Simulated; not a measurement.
## CaMn2P2: band structure with PBE

**What was measured.**

From “First-order transitions at the Neel temperatures of trigonal SrMn2P2 and CaMn2P2 single crystals containing corrugated-honeycomb Mn sublattices”, 2021, arxiv:2105.02394, for a bulk crystal of CaMn2P2: band gap 0.088 ± 0.001 eV (from transport).

Crystal: CaMn2P2.

```
CELL_PARAMETERS angstrom
3.79455 0.00000 0.00000
-1.89728 3.28618 0.00000
0.00000 0.00000 6.78174
ATOMIC_POSITIONS crystal
Mn 0.66667 0.33333 0.38335
Mn 0.33333 0.66667 0.61665
Ca 0.00000 0.00000 0.00000
P 0.33333 0.66667 0.28199
P 0.66667 0.33333 0.71801
```

The cell is a database's computed one.

```
Program                             : unnamed code
Task                                : band structure
Functional                          : PBE
Potentials or basis                 : built-in PAW
Cutoff                              : 420 eV (not typed: the program's choice for these potentials)
k mesh                              : 8 × 8 × 4
Occupations                         : fermi-dirac, width 0.05 eV
Spin                                : collinear spin, ferromagnetic start
Starting moments                    : [4.0, 4.0, 0.0, 0.0, 0.0] μB
Path                                : [["G", "M", "K", "G", "A", "L", "H", "A"], ["L", "M"], ["K", "H"]]
Points for each segment of the path : 14
```

```json
{
 "Pressure": "-0.5 GPa",
 "Largest force": "0.057 eV/Å",
 "Band gap on the k mesh": "none (metal or under the smearing width)",
 "Net moment": "3.89 μB per cell",
 "Absolute moment": "4.41 μB per cell",
 "Site moments": "Mn +1.87; Ca -0.00; P -0.08 μB"
}
```

Forces on the atoms (eV/Å):
```
Mn   0.000  0.000  0.057
Mn   0.000  0.000 -0.057
Ca   0.000  0.000  0.000
P    0.000  0.000  0.028
P    0.000  0.000 -0.028
```

Stress tensor (GPa, compression positive):
```
-0.40  0.00  0.00
 0.00 -0.40  0.00
 0.00  0.00 -0.59
```

Levels at the corners of the path, in eV from the Fermi level:
Spin up:
```csv
point,band 24,band 25,band 26,band 27,band 28,band 29,band 30,band 31
Γ,-0.75,-0.75,1.41,1.41,2.02,2.41,2.76,2.76
M,-1.46,-0.92,-0.86,-0.77,-0.62,0.16,1.52,3.20
K,-1.56,-1.47,-0.84,-0.84,-0.13,-0.13,1.44,4.45
Γ,-0.75,-0.75,1.41,1.41,2.02,2.41,2.76,2.76
A,-0.84,-0.84,0.51,1.53,1.53,2.16,2.16,3.71
L,-1.55,-0.92,-0.91,-0.86,-0.42,0.99,1.92,2.34
H,-1.58,-1.53,-0.92,-0.92,0.30,0.30,1.14,3.57
A,-0.84,-0.84,0.51,1.53,1.53,2.16,2.16,3.71
L,-1.55,-0.92,-0.91,-0.86,-0.42,0.99,1.92,2.34
M,-1.46,-0.92,-0.86,-0.77,-0.62,0.16,1.52,3.20
K,-1.56,-1.47,-0.84,-0.84,-0.13,-0.13,1.44,4.45
H,-1.58,-1.53,-0.92,-0.92,0.30,0.30,1.14,3.57
```
Spin down:
| point | band 19 | band 20 | band 21 | band 22 | band 23 | band 24 | band 25 | band 26 | band 27 | band 28 |
| --- | --- | --- | --- | --- | --- | --- | --- | --- | --- | --- |
| Γ | -2.93 | -2.93 | -0.71 | -0.71 | 0.62 | 0.83 | 0.83 | 2.21 | 2.46 | 2.46 |
| M | -2.88 | -2.42 | -1.14 | -0.94 | -0.32 | 0.28 | 0.37 | 0.73 | 0.93 | 0.97 |
| K | -2.92 | -2.92 | -1.40 | -0.78 | -0.12 | -0.12 | 0.42 | 0.77 | 0.77 | 1.36 |
| Γ | -2.93 | -2.93 | -0.71 | -0.71 | 0.62 | 0.83 | 0.83 | 2.21 | 2.46 | 2.46 |
| A | -2.80 | -2.80 | -0.54 | -0.54 | 0.64 | 0.64 | 0.74 | 1.28 | 2.10 | 2.10 |
| L | -2.73 | -2.57 | -1.00 | -0.90 | -0.36 | -0.14 | 0.63 | 0.73 | 1.07 | 1.07 |
| H | -2.77 | -2.77 | -1.29 | -0.76 | -0.38 | -0.38 | 0.31 | 0.96 | 0.96 | 1.72 |
| A | -2.80 | -2.80 | -0.54 | -0.54 | 0.64 | 0.64 | 0.74 | 1.28 | 2.10 | 2.10 |
| L | -2.73 | -2.57 | -1.00 | -0.90 | -0.36 | -0.14 | 0.63 | 0.73 | 1.07 | 1.07 |
| M | -2.88 | -2.42 | -1.14 | -0.94 | -0.32 | 0.28 | 0.37 | 0.73 | 0.93 | 0.97 |
| K | -2.92 | -2.92 | -1.40 | -0.78 | -0.12 | -0.12 | 0.42 | 0.77 | 0.77 | 1.36 |
| H | -2.77 | -2.77 | -1.29 | -0.76 | -0.38 | -0.38 | 0.31 | 0.96 | 0.96 | 1.72 |

It took 60 s on 2 threads of Intel(R) Xeon(R) Processor @ 2.50GHz (Skylake/Cascade Lake), with other jobs on the host, peak memory 0.62 GiB.

Against the measured gap of CaMn2P2, 0.088 eV (from transport; “First-order transitions at the Neel temperatures of trigonal SrMn2P2 and CaMn2P2 single crystals containing corrugated-honeycomb Mn sublattices”, 2021, arxiv:2105.02394), the calculated 0.00 eV is off by -0.09 eV. The value is that of PBE on a finite k mesh, which can miss the band edges, without temperature or zero-point motion. Semilocal functionals fall short of measured gaps as a rule. The run's magnetic order (collinear spin, ferromagnetic start) needn't be the measured crystal's. The cell is a database's relaxed one, not the measured one, which moves gaps too.

Caveat: only a ferromagnetic start was run, and an antiferromagnetic order may lie lower in energy.
